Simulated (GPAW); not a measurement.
The system is Sn.

```
Sn
1.0
    -1.66644    1.70779    2.18280
     1.79387   -1.85892    2.39165
     1.69371    1.88544   -2.29756
Sn
1
Direct
  0.00000 0.00000 0.00000
```

This isn't the form of Sn at room conditions, which is tetragonal (white tin).

The cell isn't the ideal one: cell sheared at random, sigma 0.06, atoms nudged by 0.01 Å.

```yaml
Program: GPAW 26.7.0
Task: relaxation of cell and atoms
Functional: revPBE
Dispersion: D3(BJ)
Potentials_or_basis: the program's PAW data sets (release 1.2.1) made for this functional
Cutoff: 600 eV
Basis: pw
k_mesh: 8 × 8 × 9
Occupations: fermi-dirac, width 0.05 eV
Spin: no spin polarisation
```

At the start: pressure -3.7 GPa; volume 28.61 Å³/atom.

Question: How do energy, volume and symmetry change on relaxing?

Answer: Over 8 steps the energy falls by 66.2 meV/atom and the volume is 26.01 Å³/atom (-9.1 %); space group I4/mmm (No. 139, to 0.05 Å).

Step by step:
```tsv
step	energy change (eV)	largest force (eV/Å)	pressure (GPa)	volume (Å³)
1	0.0000	0.0000	-3.74	28.61
2	-0.0234	0.0000	-2.75	27.80
3	-0.0564	0.0000	2.42	25.03
4	-0.0620	0.0000	0.37	25.86
5	-0.0643	0.0000	0.25	25.90
6	-0.0661	0.0000	-0.01	26.01
7	-0.0661	0.0000	-0.03	26.02
8	-0.0662	0.0000	-0.03	26.01
```

Final structure:
```
CELL_PARAMETERS angstrom
-1.73011 1.72369 2.20468
1.72835 -1.73518 2.20047
1.70804 1.71325 -2.20922
ATOMIC_POSITIONS crystal
Sn 0.00000 0.00000 0.00000
```

Caveat: the real-space grid changes only in steps as the cell moves; pairwise dispersion overbinds metals, which lowers pressure and volume.

The revPBE+D3(BJ) cell relaxation behind this took 4.3 min of wall time on one thread of Intel Xeon 6975P-C (Granite Rapids). The host was shared, so the time is rough.
